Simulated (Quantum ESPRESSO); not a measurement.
# In2Te3 (Imm2) in Quantum ESPRESSO: equation of state

Aim: energy against volume of In2Te3 in PBE, for its equilibrium volume and stiffness.

Program: Quantum ESPRESSO 7.5. These are calculated values, not measurements. Logs are shortened: lines on timing, memory, paths and dates and some standing lists are left out, and cuts for length are marked.

**1. The crystal as given**

Symmetry: Imm2, No. 44, orthorhombic system. The conventional cell has a = 4.474 Å, b = 13.414 Å, c = 6.449 Å, α = 90.00°, β = 90.00°, γ = 90.00°. Te (site symmetry m) is surrounded by 3 In at 2.86 to 2.89 Å. Te (site symmetry mm2) has 2 In at 2.76 Å as nearest neighbours. In (site symmetry m) has 4 Te at 2.76 to 2.89 Å as nearest neighbours.

The cell is a database's computed one.

**2. Single point, PBE, 36.38 Å³/atom**

File pw.in:

```
&CONTROL
  calculation = 'scf'
  prefix = 'pwscf'
  outdir = './tmp'
  pseudo_dir = './pseudo'
  tstress = .true.
  disk_io = 'nowf'
/
&SYSTEM
  ibrav = 0
  nat = 5
  ntyp = 2
  ecutwfc = 55
  ecutrho = 440
  nbnd = 31
  occupations = 'smearing'
  smearing = 'fd'
  degauss = 0.00367493
/
&ELECTRONS
  conv_thr = 1d-09
  electron_maxstep = 120
  mixing_beta = 0.5
/
ATOMIC_SPECIES
Te   127.6000 Te_pbe_v1.uspp.F.UPF
In   114.8180 In.pbe-dn-rrkjus_psl.0.2.2.UPF
CELL_PARAMETERS angstrom
  -2.1914237573    6.5698725336    3.1585366124
   2.1914237573   -6.5698725336    3.1585366124
   2.1914237573    6.5698725336   -3.1585366124
ATOMIC_POSITIONS crystal
Te     0.3709840000    0.0234335000    0.3475505000
Te     0.9731835000    0.9731835000    0.0000000000
Te     0.6758830000    0.0234335000    0.6524495000
In     0.0787470000    0.2400540000    0.8386930000
In     0.4013610000    0.2400540000    0.1613070000
K_POINTS automatic
7 7 7 0 0 0
```

Potentials or basis: SSSP 1.3 efficiency PBE.

On the command line:

```sh
$ OMP_NUM_THREADS=1 mpirun -n 2 pw.x -nk 2 -in pw.in > pw.out
```

pw.out:

```text
This program is part of the open-source Quantum ESPRESSO suite
     for quantum simulation of materials; please cite
         "P. Giannozzi et al., J. Phys.:Condens. Matter 21 395502 (2009);
         "P. Giannozzi et al., J. Phys.:Condens. Matter 29 465901 (2017);
         "P. Giannozzi et al., J. Chem. Phys. 152 154105 (2020);
     in publications or presentations arising from this work. More details at

     file In.pbe-dn-rrkjus_psl.0.2.2.UPF: wavefunction(s)  5S renormalized
     Message from routine setup:
     using ibrav=0 with symmetry is DISCOURAGED, use correct ibrav instead
[... 6 lines left out ...]
     --------------------
     sticks:   dense  smooth     PW     G-vecs:    dense   smooth      PW
     Sum        5461    2729    823               191267    67613   11117

     Using Slab Decomposition

     bravais-lattice index     =            0
     lattice parameter (alat)  =      14.3845  a.u.
     unit-cell volume          =    1227.5122 (a.u.)^3
     number of atoms/cell      =            5
     number of atomic types    =            2
     number of electrons       =        44.00
     number of Kohn-Sham states=           31
     kinetic-energy cutoff     =      55.0000  Ry
     charge density cutoff     =     440.0000  Ry
     scf convergence threshold =      1.0E-09
     mixing beta               =       0.5000
     number of iterations used =            8  plain     mixing
     Exchange-correlation= PBE
                           (   1   4   3   4   0   0   0)

     celldm(1)=  14.384517  celldm(2)=   0.000000  celldm(3)=   0.000000
     celldm(4)=   0.000000  celldm(5)=   0.000000  celldm(6)=   0.000000

     crystal axes: (cart. coord. in units of alat)
               a(1) = (  -0.287892   0.863099   0.414944 )
               a(2) = (   0.287892  -0.863099   0.414944 )
               a(3) = (   0.287892   0.863099  -0.414944 )

     reciprocal axes: (cart. coord. in units 2 pi/alat)
               b(1) = (  0.000000  0.579308  1.204982 )
               b(2) = (  1.736761 -0.000000  1.204982 )
               b(3) = (  1.736761  0.579308  0.000000 )

     PseudoPot. # 1 for Te read from file:
     Te_pbe_v1.uspp.F.UPF
     Pseudo is Ultrasoft + core correction, Zval =  6.0
     Generated by new atomic code, or converted to UPF format
     Using radial grid of  891 points,  5 beta functions with:
                l(1) =   0
                l(2) =   0
                l(3) =   1
                l(4) =   1
                l(5) =   2
     Q(r) pseudized with  6 coefficients,  rinner =    1.800   1.800   1.800
                                                       1.800   1.800

     PseudoPot. # 2 for In read from file:
     In.pbe-dn-rrkjus_psl.0.2.2.UPF
     Pseudo is Ultrasoft + core correction, Zval = 13.0
     Generated using "atomic" code by A. Dal Corso  v.5.0.99 svn rev. 10869
     Using radial grid of 1241 points,  6 beta functions with:
                l(1) =   0
                l(2) =   0
                l(3) =   1
                l(4) =   1
                l(5) =   2
                l(6) =   2
     Q(r) pseudized with 0 coefficients

     atomic species   valence    mass     pseudopotential
     Te                6.00   127.60000     Te( 1.00)
     In               13.00   114.81800     In( 1.00)

      4 Sym. Ops. (no inversion) found

   Cartesian axes

     site n.     atom                  positions (alat units)
         1        Te     tau(   1) = (  -0.0000000   0.5999408   0.0194472  )
         2        Te     tau(   2) = (   0.0000000  -0.0000000   0.8076333  )
         3        Te     tau(   3) = (   0.0000000   1.1262568   0.0194472  )
         4        In     tau(   4) = (   0.2878922   0.5846510  -0.2157261  )
         5        In     tau(   5) = (  -0.0000000   0.2784478   0.1992179  )

     number of k points=    64  Fermi-Dirac smearing, width (Ry)=  0.0037
                       cart. coord. in units 2pi/alat
        k(    1) = (   0.0000000   0.0000000   0.0000000), wk =   0.0058309
        k(    2) = (   0.2481087   0.0827583   0.0000000), wk =   0.0233236
        k(    3) = (   0.4962174   0.1655166   0.0000000), wk =   0.0233236
        k(    4) = (   0.7443262   0.2482748   0.0000000), wk =   0.0233236
        k(    5) = (   0.2481087  -0.0000000   0.1721403), wk =   0.0233236
        k(    6) = (   0.4962174   0.0827583   0.1721403), wk =   0.0466472
[... 56 lines left out ...]
        k(   63) = (  -0.0000000   0.4965497  -0.0000000), wk =   0.0116618
        k(   64) = (  -1.4886523  -0.0000000  -0.0000000), wk =   0.0116618

     Dense  grid:   191267 G-vectors     FFT dimensions: ( 100, 100, 100)

     Smooth grid:    67613 G-vectors     FFT dimensions: (  72,  72,  72)

     Initial potential from superposition of free atoms

     starting charge      43.9919, renormalised to      44.0000
     Starting wfcs are   30 randomized atomic wfcs +    1 random wfcs

     Self-consistent Calculation

     iteration #  1     ecut=    55.00 Ry     beta= 0.50
     Davidson diagonalization with overlap
     ethr =  1.00E-02,  avg # of iterations =  6.2

     Threshold (ethr) on eigenvalues was too large:
     Diagonalizing with lowered threshold

     Davidson diagonalization with overlap
     ethr =  2.79E-04,  avg # of iterations =  4.9

     total energy              =    -369.25586178 Ry
     estimated scf accuracy    <       0.11832541 Ry
[... 57 lines left out ...]
     iteration # 10     ecut=    55.00 Ry     beta= 0.50
     Davidson diagonalization with overlap
     ethr =  1.59E-11,  avg # of iterations =  2.2

     End of self-consistent calculation

          k = 0.0000 0.0000 0.0000 (  8443 PWs)   bands (ev):

    -9.6333  -9.6277  -9.5477  -9.5393  -9.5362  -9.5137  -9.4754  -9.4717
    -9.4480  -9.4471  -6.6908  -5.5141  -4.8530  -0.7550   0.8790   1.5345
     2.0098   3.0928   3.6734   4.7572   4.7619   5.4479   5.7829   7.2240
     8.2481   8.9771   9.0841   9.2197  10.4772  10.6924  11.6679
[... 241 lines left out ...]
    -9.6405  -9.6121  -9.6000  -9.5367  -9.5320  -9.5139  -9.4686  -9.4632
    -9.4573  -9.4482  -5.7869  -5.7328  -5.0655  -0.2993  -0.2343   1.7467
     2.0350   2.8868   3.1316   3.5635   3.9386   4.5417   6.8863   7.4357
     8.7205   8.8009   9.2273   9.7442   9.8832  11.0464  11.2513

          k =-0.0000 0.3310-0.3443 (  8464 PWs)   bands (ev):

    -9.6422  -9.6109  -9.5608  -9.5364  -9.5348  -9.5200  -9.4778  -9.4670
    -9.4518  -9.4417  -6.3665  -5.8063  -5.0926  -0.4516   0.4669   2.5362
     2.7775   3.0971   3.3602   3.7766   4.3339   5.2881   6.4216   6.7244
     7.8127   9.0808   9.1270   9.3889  10.1842  10.6851  10.7412
[... 17 lines left out ...]
    -9.6455  -9.6291  -9.6053  -9.5332  -9.5292  -9.5049  -9.4686  -9.4624
    -9.4568  -9.4498  -5.5695  -5.5548  -5.0262  -0.5644  -0.5117   1.8188
     2.1199   2.6855   2.7017   3.3539   3.9641   4.1468   6.7938   7.1212
     8.1947   8.3348   8.9888  10.1009  10.4762  10.8897  10.9906

          k = 0.0000 0.2483-0.1721 (  8440 PWs)   bands (ev):

    -9.6388  -9.6220  -9.5516  -9.5378  -9.5345  -9.5157  -9.4783  -9.4680
    -9.4521  -9.4425  -6.5530  -5.6550  -4.9640  -0.6102   0.6614   2.0859
     2.6062   3.0108   3.4885   3.8141   4.5620   5.4014   6.4167   7.0317
     7.9753   8.9336   9.0622   9.1814  10.3970  10.5427  10.9158

          k = 0.2481 0.3310-0.1721 (  8455 PWs)   bands (ev):

    -9.6395  -9.6226  -9.5677  -9.5327  -9.5287  -9.5175  -9.4772  -9.4664
    -9.4545  -9.4434  -6.3808  -5.6489  -4.9961  -0.5279   0.5993   2.2553
     2.4773   2.8027   3.1334   3.5126   4.2747   5.0154   6.9517   7.2214
     8.0638   8.3891   8.8651   9.7034  10.2065  10.7069  11.0370
[... 17 lines left out ...]
    -9.6462  -9.6389  -9.5923  -9.5323  -9.5267  -9.5061  -9.4699  -9.4669
    -9.4545  -9.4493  -5.8281  -5.3773  -4.9211  -0.7929  -0.1673   1.9454
     1.9689   2.5225   2.7605   3.2889   3.9300   4.2496   6.7486   6.8725
     7.9417   8.0649   9.2439  10.1305  10.2722  11.1643  11.5990

          k =-0.0000 0.1655-0.0000 (  8449 PWs)   bands (ev):

    -9.6357  -9.6265  -9.5489  -9.5391  -9.5339  -9.5139  -9.4775  -9.4695
    -9.4511  -9.4440  -6.6487  -5.5642  -4.8880  -0.7006   0.8419   1.6733
     2.2162   3.0227   3.7605   4.2248   4.6323   5.4613   6.1401   7.1693
     8.2534   8.8735   8.9717   9.1037  10.5158  10.6273  11.4548

          k = 0.2481 0.2483-0.0000 (  8434 PWs)   bands (ev):

    -9.6368  -9.6278  -9.5624  -9.5354  -9.5285  -9.5154  -9.4769  -9.4678
    -9.4537  -9.4445  -6.4860  -5.5575  -4.9176  -0.6443   0.7525   1.9302
     2.4463   2.5374   3.2059   3.8845   4.3105   4.9890   6.9025   7.5987
     8.2652   8.3705   8.8494   9.4450  10.0905  10.8778  10.9933

          k = 0.4962 0.3310-0.0000 (  8453 PWs)   bands (ev):

    -9.6417  -9.6286  -9.5897  -9.5287  -9.5244  -9.5117  -9.4735  -9.4669
    -9.4556  -9.4471  -6.1203  -5.4702  -4.9748  -0.6185   0.3451   1.8622
     2.3340   2.6139   3.0289   3.4559   3.7658   4.3574   6.7864   7.3187
     7.7499   8.1887   8.9624  10.4767  10.6462  10.8753  10.9781
[... 38 lines left out ...]
    -9.6437  -9.6066  -9.5813  -9.5322  -9.5257  -9.5239  -9.4767  -9.4647
    -9.4548  -9.4426  -6.1225  -5.8489  -5.1489  -0.1340   0.1816   2.1786
     2.7514   3.0266   3.1144   3.8585   3.9830   4.9387   6.7064   6.8024
     7.8757   8.5944   9.1106   9.9600  10.1382  10.7441  10.8371

          k =-0.0000 0.4138-0.1721 (  8460 PWs)   bands (ev):

    -9.6434  -9.6185  -9.5560  -9.5373  -9.5292  -9.5162  -9.4805  -9.4656
    -9.4542  -9.4404  -6.4211  -5.7962  -5.0428  -0.4344   0.6450   2.4723
     2.8091   2.9141   3.1807   3.9363   4.2359   5.4514   6.4567   6.7468
     7.2796   8.9710   9.0633   9.4872  10.3676  10.4856  10.9091

          k =-1.4887-0.0828-0.1721 (  8462 PWs)   bands (ev):

    -9.6428  -9.6183  -9.5744  -9.5298  -9.5242  -9.5193  -9.4786  -9.4647
    -9.4560  -9.4420  -6.2537  -5.7785  -5.0602  -0.3713   0.5561   2.3654
     2.6348   2.7520   3.2539   3.5833   3.9598   5.0278   6.6714   6.9700
     7.7938   8.3545   8.7122  10.0453  10.4103  10.5877  10.9573

          k =-1.2405 0.0000-0.1721 (  8457 PWs)   bands (ev):

    -9.6439  -9.6146  -9.6055  -9.5267  -9.5247  -9.5115  -9.4740  -9.4641
    -9.4576  -9.4460  -5.9443  -5.6073  -5.0774  -0.4095   0.1383   1.8308
     2.6566   2.7564   2.8624   3.5447   3.6756   4.3677   6.7476   6.7931
     7.9327   8.0011   8.7520  10.4199  10.8842  11.1875  11.3790
[... 17 lines left out ...]
    -9.6445  -9.6190  -9.6019  -9.5252  -9.5233  -9.5108  -9.4748  -9.4651
    -9.4573  -9.4458  -5.9993  -5.5761  -5.0488  -0.4490   0.2367   1.7880
     2.6167   2.7850   2.9919   3.4369   3.6769   4.4113   6.5468   6.7912
     7.6993   7.9042   8.6955  10.5033  11.2900  11.3232  11.3848

          k =-0.9924 0.0000 0.0000 (  8456 PWs)   bands (ev):

    -9.6500  -9.6304  -9.6044  -9.5265  -9.5247  -9.5039  -9.4730  -9.4659
    -9.4552  -9.4477  -5.6150  -5.5311  -5.0649  -0.4400  -0.3930   1.8105
     2.4445   2.7651   2.8067   3.1863   3.8863   3.8877   6.3755   6.8645
     7.4442   7.6165   8.8203  10.6341  10.8794  11.2168  11.8832

          k =-0.0000-0.0000 1.0328 (  8464 PWs)   bands (ev):

    -9.6454  -9.6168  -9.5580  -9.5370  -9.5270  -9.5165  -9.4813  -9.4647
    -9.4549  -9.4396  -6.3346  -5.8884  -5.0755  -0.3453   0.6480   2.5570
     2.7152   2.8779   3.5490   3.9025   3.9837   5.4748   6.3399   6.6293
     7.0521   8.9293   9.0750   9.6141  10.3620  10.6581  10.7852

          k =-0.0000 0.4965-0.0000 (  8452 PWs)   bands (ev):

    -9.6440  -9.6220  -9.5541  -9.5381  -9.5255  -9.5149  -9.4818  -9.4649
    -9.4554  -9.4396  -6.4004  -5.8565  -5.0114  -0.4739   0.8563   2.4709
     2.8348   2.8890   3.2364   3.7942   4.0175   5.5204   6.4403   6.8864
     7.0417   8.9332   9.1157   9.4905  10.3876  10.4586  10.7140

          k =-1.4887-0.0000-0.0000 (  8470 PWs)   bands (ev):

    -9.6427  -9.6217  -9.5737  -9.5289  -9.5213  -9.5184  -9.4795  -9.4646
    -9.4568  -9.4415  -6.2653  -5.8020  -5.0215  -0.4325   0.7249   2.3274
     2.6136   2.8207   3.3326   3.6281   3.6361   5.1088   6.5328   7.0670
     7.7602   8.1989   8.5141  10.0461  10.2849  10.9497  11.1096

     the Fermi energy is     5.7021 ev

!    total energy              =    -369.28810947 Ry
     estimated scf accuracy    <          3.3E-10 Ry
     smearing contrib. (-TS)   =      -0.00003084 Ry
     internal energy E=F+TS    =    -369.28807864 Ry

     The total energy is F=E-TS. E is the sum of the following terms:
     one-electron contribution =    -160.11270132 Ry
     hartree contribution      =     107.03210410 Ry
     xc contribution           =    -138.63840338 Ry
     ewald contribution        =    -177.56907803 Ry

     convergence has been achieved in  10 iterations

     Computing stress (Cartesian axis) and pressure

          total   stress  (Ry/bohr**3)                   (kbar)     P=       25.01
   0.00013711  -0.00000000   0.00000000           20.17       -0.00        0.00
  -0.00000000   0.00019251  -0.00000000           -0.00       28.32       -0.00
   0.00000000   0.00000000   0.00018050            0.00        0.00       26.55

=------------------------------------------------------------------------------=
   JOB DONE.
=------------------------------------------------------------------------------=
```

Run time: 1.8 min. Hardware: 2 MPI ranks of AMD EPYC 9R45 (Zen 5), shared host; peak memory 1.2 GiB.

Results:

- Free energy: -5024.4207 eV
- Pressure: 2.5 GPa
- Band gap on the k mesh: 0.26 eV, indirect (least direct gap 0.34 eV)

Caveat: spin-orbit coupling is left out, which moves the levels of the heavy elements; an odd mesh through Γ misses points on the zone boundary, where band edges often lie.

**3. Single point, PBE, 37.15 Å³/atom**

Changes to pw.in since step 2:

```diff
@@ -28,5 +28,5 @@
 CELL_PARAMETERS angstrom
-  -2.1914237573    6.5698725336    3.1585366124
-   2.1914237573   -6.5698725336    3.1585366124
-   2.1914237573    6.5698725336   -3.1585366124
+  -2.2068568275    6.6161407660    3.1807805609
+   2.2068568275   -6.6161407660    3.1807805609
+   2.2068568275    6.6161407660   -3.1807805609
 ATOMIC_POSITIONS crystal
```

Potentials or basis: SSSP 1.3 efficiency PBE.

On the command line:

```sh
$ OMP_NUM_THREADS=1 mpirun -n 2 pw.x -nk 2 -in pw.in > pw.out
```

Run time: 1.9 min. Hardware: 2 MPI ranks of AMD EPYC 9R45 (Zen 5), shared host; peak memory 1.2 GiB.

The run converged. Its results:

- Free energy: -5024.4703 eV
- Pressure: 1.6 GPa
- Band gap on the k mesh: 0.21 eV, indirect (least direct gap 0.28 eV)

Caveat: spin-orbit coupling is left out, which moves the levels of the heavy elements; an odd mesh through Γ misses points on the zone boundary, where band edges often lie.

**4. Single point, PBE, 37.93 Å³/atom**

Changes to pw.in since step 3:

```diff
@@ -28,5 +28,5 @@
 CELL_PARAMETERS angstrom
-  -2.2068568275    6.6161407660    3.1807805609
-   2.2068568275   -6.6161407660    3.1807805609
-   2.2068568275    6.6161407660   -3.1807805609
+  -2.2220770107    6.6617707649    3.2027176718
+   2.2220770107   -6.6617707649    3.2027176718
+   2.2220770107    6.6617707649   -3.2027176718
 ATOMIC_POSITIONS crystal
```

On the command line:

```sh
$ OMP_NUM_THREADS=1 mpirun -n 2 pw.x -nk 2 -in pw.in > pw.out
```

Run time: 1.9 min. Hardware: 2 MPI ranks of AMD EPYC 9R45 (Zen 5), shared host; peak memory 1.2 GiB.

It converged, with:

```yaml
Free_energy: -5024.4989 eV
Pressure: 0.8 GPa
Band_gap_on_the_k_mesh: 0.16 eV, indirect (least direct gap 0.23 eV)
```

Caveat: spin-orbit coupling is left out, which moves the levels of the heavy elements; an odd mesh through Γ misses points on the zone boundary, where band edges often lie.

**5. Single point, PBE, 38.70 Å³/atom**

Changes to pw.in since step 4:

```diff
@@ -28,5 +28,5 @@
 CELL_PARAMETERS angstrom
-  -2.2220770107    6.6617707649    3.2027176718
-   2.2220770107   -6.6617707649    3.2027176718
-   2.2220770107    6.6617707649   -3.2027176718
+  -2.2370915000    6.7067840950    3.2243583125
+   2.2370915000   -6.7067840950    3.2243583125
+   2.2370915000    6.7067840950   -3.2243583125
 ATOMIC_POSITIONS crystal
```

On the command line:

```sh
$ OMP_NUM_THREADS=1 mpirun -n 2 pw.x -nk 2 -in pw.in > pw.out
```

Wall time 1.9 min (2 MPI ranks of AMD EPYC 9R45 (Zen 5), shared host); peak memory 1.2 GiB.

The run converged. Its results:

- Free energy: -5024.5089 eV
- Pressure: 0.0 GPa
- Band gap on the k mesh: 0.11 eV, indirect (least direct gap 0.18 eV)

Caveat: spin-orbit coupling is left out, which moves the levels of the heavy elements; an odd mesh through Γ misses points on the zone boundary, where band edges often lie.

**6. Single point, PBE, 39.48 Å³/atom**

Changes to pw.in since step 5:

```diff
@@ -28,5 +28,5 @@
 CELL_PARAMETERS angstrom
-  -2.2370915000    6.7067840950    3.2243583125
-   2.2370915000   -6.7067840950    3.2243583125
-   2.2370915000    6.7067840950   -3.2243583125
+  -2.2519071073    6.7512011781    3.2457123011
+   2.2519071073   -6.7512011781    3.2457123011
+   2.2519071073    6.7512011781   -3.2457123011
 ATOMIC_POSITIONS crystal
```

Potentials or basis: SSSP 1.3 efficiency PBE.

On the command line:

```sh
$ OMP_NUM_THREADS=1 mpirun -n 2 pw.x -nk 2 -in pw.in > pw.out
```

It took 1.9 min on 2 MPI ranks of AMD EPYC 9R45 (Zen 5), shared host; peak memory 1.2 GiB.

Results (log left out):

```
Free energy            : -5024.5022 eV
Pressure               : -0.6 GPa
Band gap on the k mesh : none (metal or under the smearing width)
```

**7. Single point, PBE, 40.25 Å³/atom**

Changes to pw.in since step 6:

```diff
@@ -28,5 +28,5 @@
 CELL_PARAMETERS angstrom
-  -2.2519071073    6.7512011781    3.2457123011
-   2.2519071073   -6.7512011781    3.2457123011
-   2.2519071073    6.7512011781   -3.2457123011
+  -2.2665302904    6.7950413752    3.2667889456
+   2.2665302904   -6.7950413752    3.2667889456
+   2.2665302904    6.7950413752   -3.2667889456
 ATOMIC_POSITIONS crystal
```

On the command line:

```sh
$ OMP_NUM_THREADS=1 mpirun -n 2 pw.x -nk 2 -in pw.in > pw.out
```

Wall time 1.8 min (2 MPI ranks of AMD EPYC 9R45 (Zen 5), shared host); peak memory 1.3 GiB.

Results (log left out):

- Free energy: -5024.4808 eV
- Pressure: -1.2 GPa
- Band gap on the k mesh: none (metal or under the smearing width)

**8. Single point, PBE, 41.02 Å³/atom**

Changes to pw.in since step 7:

```diff
@@ -28,5 +28,5 @@
 CELL_PARAMETERS angstrom
-  -2.2665302904    6.7950413752    3.2667889456
-   2.2665302904   -6.7950413752    3.2667889456
-   2.2665302904    6.7950413752   -3.2667889456
+  -2.2809671783    6.8383230605    3.2875970795
+   2.2809671783   -6.8383230605    3.2875970795
+   2.2809671783    6.8383230605   -3.2875970795
 ATOMIC_POSITIONS crystal
```

On the command line:

```sh
$ OMP_NUM_THREADS=1 mpirun -n 2 pw.x -nk 2 -in pw.in > pw.out
```

Run time: 1.8 min. Hardware: 2 MPI ranks of AMD EPYC 9R45 (Zen 5), shared host; peak memory 1.3 GiB.

It converged, with:

| Property | Result |
| --- | --- |
| Free energy | -5024.4463 eV |
| Pressure | -1.7 GPa |
| Band gap on the k mesh | none (metal or under the smearing width) |

**9. Equation of state, PBE**

Potentials or basis: SSSP 1.3 efficiency PBE.

This step only gathers the single runs of the series.

Results:

```yaml
Equilibrium_volume: 38.76 Å³/atom
Bulk_modulus_at_fixed_shape_and_positions: 34 GPa
Pressure_derivative_of_the_bulk_modulus: 4.9
```

Energy against volume, from the lowest point:
```
volume (Å³/atom)  energy (meV/atom)
          36.380              17.64
          37.154               7.72
          37.928               1.99
          38.702               0.00
          39.476               1.33
          40.250               5.61
          41.024              12.51
```

Caveat: the cell was scaled at fixed shape and fractional positions, which overstates the stiffness of a crystal with free parameters, most of all of layers and chains. The run has no spin-orbit coupling, so splittings on Te are missing.
